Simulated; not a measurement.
An elastic constant from a strain scan in Ga2S3

These are results of DFT PBEsol, scalar-relativistic, plane waves, PAW, not measurements. Settings: plane waves to 420 eV, k-mesh 10×10×10 (Γ-centred), Gaussian smearing 0.05 eV. No spin polarisation. Energies are free energies at this smearing, counted from the undisturbed cell; pressure is positive in compression.

Zero of the scan (relaxed at this level; it needn't be the usual structure):

```xyz
5
Lattice="-1.8245 5.5131 2.6457 1.8245 -5.5131 2.6457 1.8245 5.5131 -2.6457" Properties=species:S:1:pos:R:3 pbc="T T T"
Ga    0.0000    1.7550    0.0426
Ga    0.0000    9.2713    0.0426
S     0.0000    7.2980    1.2516
S     0.0000    3.7283    1.2516
S     0.0000    0.0000    1.3801
```

The cell is strained by ε times the Voigt pattern (0, 0, 0, 0, 0, 1) (xx, yy, zz, yz, xz, xy; engineering shear) with fractional coordinates fixed. The cell holds 5 atoms in V0 = 106.45 Å³. The stress column is τ = (1/V0) dE/dε, got from the stress tensor σ (compression positive) at each point as −det(1 + εP) σ : P(1 + εP)⁻¹, with P the pattern as a tensor.

| ε | ΔE (meV/atom) | τ (GPa) |
| --- | --- | --- |
| -0.0600 | ? | ? |
| -0.0300 | 0.986 | -0.495 |
| 0.0000 | 0.000 | 0.000 |
| 0.0150 | 0.246 | 0.247 |
| 0.0450 | 2.218 | 0.742 |

Question: Which combination of elastic constants does this scan measure, and how large is it?

Answer: For small ε, τ = τ0 + Kε with K = pᵀCp, which for this pattern is C66 in the Cartesian frame shown. The parabola through τ at ε = -0.0300, 0 and 0.0150 has slope K = 16.5 GPa at zero. The energies per cell, E = NΔE, of the same two points give K = 2[E(ε₊)/ε₊ − E(ε₋)/ε₋]/[(ε₊ − ε₋)V0] = 16.5 GPa, in agreement. These are clamped-ion values.

Question: Predict the withheld row at ε = -0.0600 from the harmonic law, and compare.

Answer: ΔE = V0(τ0 ε + Kε²/2)/N = 3.942 meV/atom and τ = -0.99 GPa. The calculation gives 3.946 meV/atom and -0.99 GPa, a miss of 0.01 meV/atom at most, so the harmonic law still holds here.

Forces appear on the atoms along this scan, and letting them relax would lower the energy and soften the response.

Cost: 5 runs of about 5.4 core-minutes in all, on Arm Neoverse V1 (shared hosts).